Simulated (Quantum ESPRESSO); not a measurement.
Crystal: GdSe.

```
CELL_PARAMETERS angstrom
0.00000 2.88550 2.88550
2.88550 0.00000 2.88550
2.88550 2.88550 0.00000
ATOMIC_POSITIONS crystal
Gd 0.00000 0.00000 0.00000
Se 0.50000 0.50000 0.50000
```

```yaml
Program: Quantum ESPRESSO 7.5
Task: single point
Functional: PBE
Potentials_or_basis: SSSP 1.3 efficiency PBE
Cutoff: 748 eV
Density_cutoff: 5987 eV
k_mesh: 8 × 8 × 8
Occupations: fermi-dirac, width 0.05 eV
Spin: collinear spin, ferromagnetic start
Starting_moments: "[7.0, 0.0] μB"
```

On this cell: pressure 3.3 GPa; largest force zero by symmetry; net moment 6.76 μB per cell; site moments Gd +6.76; Se -0.04 μB; band gap on the k mesh none (metal or under the smearing width).

The same run follows on a disturbed copy (atoms moved at random, drawn with an rms of 0.05 Å):

```
Gd Se
1.0
     0.00000    2.88550    2.88550
     2.88550    0.00000    2.88550
     2.88550    2.88550    0.00000
Gd Se
1 1
Direct
  0.00474 0.99135 0.00466
  0.50032 0.49997 0.50285
```

Question: What changes?

Answer: The energy (extrapolated to zero smearing) moves by +1.6 meV/atom; pressure 3.2 GPa; largest force 0.212 eV/Å; net moment 6.76 μB per cell; site moments Gd +6.76; Se -0.04 μB; band gap on the k mesh none (metal or under the smearing width).

Forces in eV/Å, atoms in the order of the input:
```
Gd   0.142 -0.130  0.088
Se  -0.142  0.130 -0.088
```

Caveats: spin-orbit coupling is left out, which moves the levels of the heavy elements; a cell with one magnetic atom can't hold antiferromagnetic order, which such compounds often take; without U or exact exchange the f levels are misplaced, which can shift volumes.

Time and hardware: of two timed runs behind this (PBE single point; inputs of 2 atoms), the shorter took 3.3 min of wall time and the longer 15 min, on one thread of Arm Neoverse V1. Launch command of the longer: `OMP_NUM_THREADS=1 pw.x -in pw.in > pw.out`. The hosts were shared with other jobs.
